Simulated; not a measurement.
The system is MnBr2.

```xyz
3
Lattice="3.8200 0.0000 0.0000 -1.9100 3.3082 0.0000 0.0000 0.0000 6.1900" Properties=species:S:1:pos:R:3 pbc="T T T"
Br    1.9100    1.1027    4.6425
Br    0.0000    2.2055    1.5475
Mn    0.0000    0.0000    0.0000
```

Base run:

* Program: an electronic-structure code
* Functional: PBE
* Potentials or basis: built-in PAW
* Cutoff: 420 eV (not typed: the program's choice for these potentials)
* k mesh: 7 × 7 × 4
* Occupations: fermi-dirac, width 0.05 eV
* Spin: collinear spin, ferromagnetic start
* Starting moments: [0.0, 0.0, 4.0] μB
* Fixed moment: 4 μB

Its results: pressure -2.1 GPa; site moments Br +0.01; Mn +3.75 μB; largest force 0.515 eV/Å.

**Question.** After a change of settings the same cell gave: pressure 6.2 GPa; site moments Br +0.35; Mn +4.59 μB; largest force 0.697 eV/Å. Which change was it?
A. fixed moment from 4 μB to 8 μB; moments at the start from [0.0, 0.0, 4.0] to [0.0, 0.0, 8.0]
B. fixed moment from 4 μB to 6 μB; moments at the start from [0.0, 0.0, 4.0] to [0.0, 0.0, 6.0]
C. fixed moment from 4 μB to 2 μB; moments at the start from [0.0, 0.0, 4.0] to [0.0, 0.0, 2.0]
D. fixed moment from 4 μB to 3 μB; moments at the start from [0.0, 0.0, 4.0] to [0.0, 0.0, 3.0]

**Answer.** B.

Caveats: the cell's inner coordinates are idealised or old, which leaves forces on the atoms; this functional lacks dispersion, which binds the layers, so the pressure and a relaxed spacing across them are unreliable; the total moment is fixed, so each spin has its own Fermi level; the thresholds are loose for stress.

Cost: 8 timed runs behind this (PBE single point; inputs of 3 atoms) took 3.2 to 4.9 s of wall time each (median 3.9 s), on 2 threads of Arm Neoverse V2. Launch command: `dft run input.yaml --threads 2 --pin off --max-ram 5632MiB --backend cpu --events-out ev --progress --plain --runs-dir out`. The hosts were shared, and the program was a development build.
